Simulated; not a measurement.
# SiO2: do energies and stresses tell the same story?

These are results of DFT r2SCAN, scalar-relativistic, plane waves, PAW, not measurements.

Plane waves to 500 eV, a k mesh through Γ of 6×6×4 on the computed 9-atom cell and Gaussian smearing (0.02 eV); no spin polarisation.

Relaxed cell: P3_121, a = 4.921 Å, b = 4.921 Å, c = 5.416 Å, α = 90.00°, β = 90.00°, γ = 120.00°, 9 atoms in the primitive cell.

Energies at zero smearing and pressures from the stress tensor, at volumes with shape and atoms relaxed:
```csv
V (Å³/atom),E − E(first) (meV/atom),P (GPa)
11.106,0.00,6.92
11.485,-13.61,4.67
11.864,-22.35,2.80
12.242,-27.07,1.26
12.621,-28.50,0.00
13.000,-27.23,-1.03
13.378,-23.76,-1.89
13.883,-16.40,-2.91
```

Q: Check P = −dE/dV between neighbouring volumes, and get the bulk modulus from the pressures alone.

A: With 1 eV/Å³ = 160.2 GPa:
| middle V (Å³/atom) | −ΔE/ΔV (GPa) | mean P (GPa) |
| --- | --- | --- |
| 11.296 | 5.759 | 5.794 |
| 11.674 | 3.700 | 3.733 |
| 12.053 | 1.998 | 2.030 |
| 12.432 | 0.603 | 0.631 |
| 12.810 | -0.536 | -0.511 |
| 13.189 | -1.468 | -1.458 |
| 13.631 | -2.338 | -2.397 |

The two differ by 0.06 GPa at most. The mean of two end pressures misses the average over a step by about ΔV² P″/12, up to 0.03 GPa here; with that taken off 0.07 GPa remains, from the finite cutoff, the mesh or the relaxation's tolerance. Around V = 12.621 Å³/atom, the two neighbours give B = −V ΔP/ΔV = 12.621 × 2.29 / 0.757 = 38.1 GPa, against B0 = 37.9 GPa from the Birch–Murnaghan fit of the energies.

Cost: 9 runs of about 24 core-minutes in all, on Arm Neoverse V1 (shared hosts).